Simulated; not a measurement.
Clean, relaxed (110) surface of InP, space group F-43m (No. 216) (top face towards +c; atoms held fixed, by place in the list: 1, 2, 3, 4, 5, 6, 7, 8):

```
CELL_PARAMETERS angstrom
8.33479 0.00000 0.00000
0.00000 5.89359 0.00000
0.00000 0.00000 23.25110
ATOMIC_POSITIONS crystal
In 0.25000 0.50000 0.36557
In 0.75000 0.50000 0.36557
P 0.50000 0.25000 0.36557
P 0.00000 0.25000 0.36557
In 0.50000 0.00000 0.45519
In 0.00000 0.00000 0.45519
P 0.75000 0.75000 0.45519
P 0.25000 0.75000 0.45519
In 0.75000 0.50347 0.54935
In 0.25000 0.50347 0.54935
P 0.00000 0.25485 0.54552
P 0.50000 0.25485 0.54552
In 0.00000 0.93836 0.61814
In 0.50000 0.93836 0.61814
P 0.25000 0.72185 0.64519
P 0.75000 0.72185 0.64519
```

These are results of DFT PBE+D3(BJ), scalar-relativistic, plane waves, PAW, not measurements. Plane waves to 420 eV, a k mesh through Γ of 4×5×1 on the computed 16-atom cell and Gaussian smearing (0.05 eV); no spin polarisation. A dipole correction removes the field between periodic images along c.

CH4 is put at the hollow (P-In-P) at (0.00, 0.46) site, one adsorbate per 49.1 Å², and relaxed. E_ads counts from the clean slab and the free adsorbate (spin-polarised where it has unpaired electrons); negative means bound. Heights count from the highest slab atom after relaxation. Bonded neighbours lie within 1.25 times the sum of covalent radii (1.35 for H) and, on that scale, within 12 % of the closest. With the adsorbate the cell is lengthened along c to keep the vacuum.

(1) How strongly does it bind, and where does its anchoring atom end?

(2) How high does its anchoring atom sit over the highest slab atom, and what is the shortest contact with the surface?

(3) The clean slab's gap is 0.75 eV. What is it with the adsorbate?

(4) Does the adsorbate stay in one piece?

Each end is the local minimum or symmetric point that its start leads to. The slab is only 6.3 Å thick, so the energies aren't converged with thickness.

Results:

(1) -0.21 eV; at (0.02, 0.35), 0 bonded neighbours.

(2) 1.20 Å; H–In 3.04 Å.

(3) 0.76 eV.

(4) Yes.

Wall times, where recorded: PBE+D3(BJ) cell relaxation (2 atoms), 3.2 s on 4 threads; PBE+D3(BJ) relaxation (4 runs, 5 to 21 atoms), 30 s to 22 min each on 1 to 4 threads. They ran on Arm Neoverse V1 or Intel Xeon Platinum 8488C (Sapphire Rapids), where recorded. Launch command of the longest: `dft run input.yaml --threads 4 --pin off --max-ram 10240MiB --backend cpu --events-out ev --progress --plain --runs-dir out`. Each time covers all that its run computed. Some hosts were shared, and the program was a development build.
